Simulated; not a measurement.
# How much do the gradients of LuB₂C depend on the method?

Cell: a Materials Project structure (computed, not necessarily an observed phase), atoms as given.

Space group Pbam (No. 55); a = 6.6553, b = 6.7735, c = 3.5765 Å.

| site | Wyckoff | site symmetry | x | y | z |
| --- | --- | --- | --- | --- | --- |
| Lu | 4h | ..m | 0.8110 | 0.1936 | 0.5000 |
| B5 | 4g | ..m | 0.5965 | 0.4073 | 0.0000 |
| B9 | 4g | ..m | 0.8469 | 0.4676 | 0.0000 |
| C | 4g | ..m | 0.5412 | 0.1784 | 0.0000 |

One atom of each set is listed.

First run. Method: Kohn–Sham DFT, PBE, plane waves and PAW, scalar-relativistic, 420 eV cutoff, Γ-centred 5×5×8 k-points, Fermi–Dirac smearing 0.05 eV.

```csv
site,V_zz (10²¹ V/m²),η
Lu,-8.33,0.15
B5,1.16,0.26
B9,0.91,0.49
C,0.91,0.34
```

Second run. The same atoms and settings, except that the functional is r2SCAN, the cutoff is 500 eV and the mesh is 5×5×9.

Task: Given the first result, estimate the second.

Result: 

```json
{"site": "Lu", "V_zz": "-8.05", "η": "0.38", "change of V_zz": "+0.28"}
{"site": "B5", "V_zz": "1.12", "η": "0.28", "change of V_zz": "-0.04"}
{"site": "B9", "V_zz": "0.88", "η": "0.49", "change of V_zz": "-0.03"}
{"site": "C", "V_zz": "0.83", "η": "0.43", "change of V_zz": "-0.08"}
```

The largest change of V_zz is on Lu, from -8.33 to -8.05. In per cent, |V_zz| changes by -3 on Lu (all sites that start above 2). Where |V_zz| stays above 0.1, η moves most on Lu, from 0.15 to 0.38.

Without spin–orbit coupling the gradients at and beside Lu can be off by some per cent, at some sites by more.

Of two timed runs behind this (inputs of 16 atoms), the shorter took 1.7 min of wall time and the longer 3.1 min, on one thread of Arm Neoverse V1. Launch command: `dft run input.yaml --threads 1 --pin off --max-ram 2560MiB --backend cpu --events-out ev --progress --plain --runs-dir out`. The hosts were shared with other jobs. The program was a development build.
